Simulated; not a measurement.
## BaH2 under changes of volume

One of the cells (17.401 Å³/atom); the others are scaled copies at fixed shape and fractional positions:

```
Ba H
1.0
     4.46203    0.00000    0.00000
    -2.23101    3.86423    0.00000
     0.00000    0.00000    6.05529
Ba H
2 4
Direct
  0.33333 0.66667 0.25000
  0.66667 0.33333 0.75000
  0.00000 0.00000 0.00000
  0.00000 0.00000 0.50000
  0.66667 0.33333 0.25000
  0.33333 0.66667 0.75000
```

The cell comes from a database or a generator and needn't be the stable form of this composition.

- Program: an electronic-structure code
- Functional: PBE
- Potentials or basis: built-in PAW
- Cutoff: 420 eV (not typed: the program's choice for these potentials)
- k mesh: 7 × 7 × 5
- Occupations: fermi-dirac, width 0.05 eV
- Spin: no spin polarisation

```tsv
volume (Å³/atom)	energy over the lowest point (meV/atom)	pressure (GPa)	gap on the mesh (eV)
16.357	?	?	?
16.705	1.07	0.9	2.02
17.053	0.00	0.1	2.01
17.401	0.46	-0.5	1.99
17.749	2.33	-1.2	1.98
18.097	5.47	-1.7	1.96
18.445	9.76	-2.2	1.95
```

Q: What does the run at 16.357 Å³/atom give?

A: Energy over the lowest point 3.85 meV/atom; pressure 1.7 GPa; gap on the mesh 2.04 eV.

Worked out: A Birch-Murnaghan fit of order 3 (a polynomial in V^(-2/3)) to the other rows has its minimum at 17.12 Å³/atom with B0 = V·E''(V) = 34 GPa and B' = 3.8 at fixed shape and positions, which overstates the stiffness. It gives 3.84 meV/atom at 16.357 Å³/atom, against the run's 3.85, and -dE/dV = 1.7 GPa, against 1.7. A straight line through the other rows of the gap, of slope -0.735 eV per unit of ln V, extrapolates to 2.04 eV, against the run's 2.04.

Energies are extrapolated to zero smearing.

Caveats: odd divisions of the mesh miss points on the zone boundary, where band edges often lie, so the gap on the mesh can be too wide; spin-orbit coupling is left out, which moves the levels of the heavy elements.

A mesh can miss the band edges.

Run times: 7 timed runs behind this (PBE single point; inputs of 6 atoms) needed 3 to 4.4 s of wall time each (median 3.3 s), on 2 threads of Arm Neoverse N1. Launch command: `dft run input.yaml --threads 2 --pin off --max-ram 5632MiB --backend cpu --events-out ev --progress --plain --runs-dir out`. The hosts were shared, and the program was a development build.
